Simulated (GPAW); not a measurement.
Runs of GPAW 26.7.0 on CdO (Monteponite). Symmetry: Fm-3m, No. 225, cubic system. The conventional cell has a = 4.699 Å, b = 4.699 Å, c = 4.699 Å, α = 90.00°, β = 90.00°, γ = 90.00°. Cd (site symmetry m-3m) has 6 O at 2.35 Å as nearest neighbours. O (site symmetry m-3m) is surrounded by 6 Cd at 2.35 Å. 

```csv
task,level,potentials or basis,cell,k mesh,cutoff (eV),maxiter,band path,band points,ranks,optimizer,mesh quality,gap on the mesh (eV),pressure (GPa),relaxed volume (Å³/atom)
band structure,PBEsol,"PAW data sets generated in the run's folder for this functional, pw",as given,10 × 10 × 10,800,150,"GXWKGLUWLK,UX",80,-,-,not flagged,-,(b),-
single point,HSE06,"GPAW PAW data sets (gpaw-data 1.2.1), pw",as given,4 × 4 × 4,600,60,-,-,4,-,coarse,0.87,-,-
relaxation of cell and atoms,PBEsol,"PAW data sets generated in the run's folder for this functional, pw",relaxed,10 × 10 × 10,800,150,-,-,-,FIRE,not flagged,none,0.1,(a)
band structure,RPBE,"the program's PAW data sets (release 1.2.1) made for this functional, pw",as given,10 × 10 × 10,800,150,"GXWKGLUWLK,UX",60,-,-,not flagged,-,10.0,-
relaxation of cell and atoms,LDA,"the program's PAW data sets (release 1.2.1) made for this functional, pw",relaxed,10 × 10 × 10,800,150,-,-,-,BFGS,not flagged,none,0.4,12.38
relaxation of cell and atoms,RPBE,"the program's PAW data sets (release 1.2.1) made for this functional, pw",relaxed,10 × 10 × 10,800,150,-,-,-,LBFGS,not flagged,none,0.0,13.97
```

Alike in all rows: no spin polarisation; smearing fermi-dirac 0.05 eV.

Estimate the missing entries.

(a) 12.85; (b) -1.3.

Caveats: some runs use coarse meshes; this crystal is a semiconductor, whose small gap the functional closes, so the metal is an error of the method (some runs); the real-space grid changes only in steps as the cell moves (some runs); exact exchange converges slowly with the k mesh, and this mesh is small (some runs); the PAW data sets were made with another functional, which shifts forces and pressure a little (some runs).

A k mesh can miss the band edges, and the runs leave out spin-orbit coupling on Cd.

A gap of «none» marks a metal or a gap under the smearing width.

Runs at the PBE level aren't shown here.

Wall time of the runs with 2 atoms in the input: RPBE band structure, 51 s on one thread; PBEsol band structure, 57 s on one thread; LDA cell relaxation, 74 s on one thread; RPBE cell relaxation, 1.7 min on one thread; PBEsol cell relaxation, 3.6 min on one thread; HSE06 single point, 6.6 min on 4 MPI ranks. They ran on Arm Neoverse V1. Each time covers all that its run computed. The hosts were shared, so the times are rough.
